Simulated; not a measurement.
Mn₃Sb (Pm-3m); parallel moments.

```
Mn Sb
1.0
     4.00170    0.00000    0.00000
     0.00000    4.00170    0.00000
     0.00000    0.00000    4.00170
Mn Sb
3 1
Direct
  0.00000 0.50000 0.50000
  0.50000 0.00000 0.50000
  0.50000 0.50000 0.00000
  0.00000 0.00000 0.00000
```

The source of the geometry is a structure as deposited in COD; atoms and cell stay fixed.

Functional, mesh and filling: PBE, 7×7×7 k mesh, Fermi–Dirac smearing of 0.05 eV. PAW means the program on its default frozen-core files. Site moments are integrated in spheres about the atoms. Start moments (μB): Mn1 4, Mn2 4, Mn3 4.

The self-consistent cycle went as follows.

```tsv
iteration	Harris–Foulkes energy less the last (meV)	density residual (eV)	M (μB)	∫|m| (μB)
1	-300.911	2.9e+00	10.1974	10.5322
2	-47.708	1.0e+00	9.9473	10.3273
3	2.236	3.3e-01	9.4893	9.9680
4	9.046	4.8e-02	8.7509	9.3256
5	0.444	7.7e-03	8.3474	8.9198
6	0.531	3.9e-04	8.3624	8.9273
7	0.048	7.0e-04	8.2964	8.8589
8	-0.017	9.2e-05	8.2574	8.8183
9	0.001	1.3e-06	8.2508	8.8119
10	0.000	1.9e-07	8.2464	8.8074
11	0.000	6.3e-08	8.2466	8.8076
12	0.000	6.5e-09	8.2466	8.8075
```

Site moments (μB): Mn1 2.80, Mn2 2.80, Mn3 2.80, Sb4 -0.15. Cell moment 8.25 μB.

This cell lies far from its zero-pressure volume, so the numbers describe the cell as given rather than the relaxed compound. The runs typed with the search for lower states off end where their start leads. Spin–orbit coupling is left out although heavy atoms are present. None of this fixes the real material's magnetic order: only patterns that fit the cell were computed, at zero temperature, with a functional that can overstate moments.

Timing: the run behind this (4 atoms in its input) took 10 s (wall time) on 2 threads of AMD EPYC 9R14 (Zen 4), with a peak memory of 0.53 GiB. Launch command: `dft run input.yaml --threads 2 --pin off --max-ram 6144MiB --backend cpu --events-out ev --progress --plain --runs-dir out`. The host was shared, and the program was a development build.
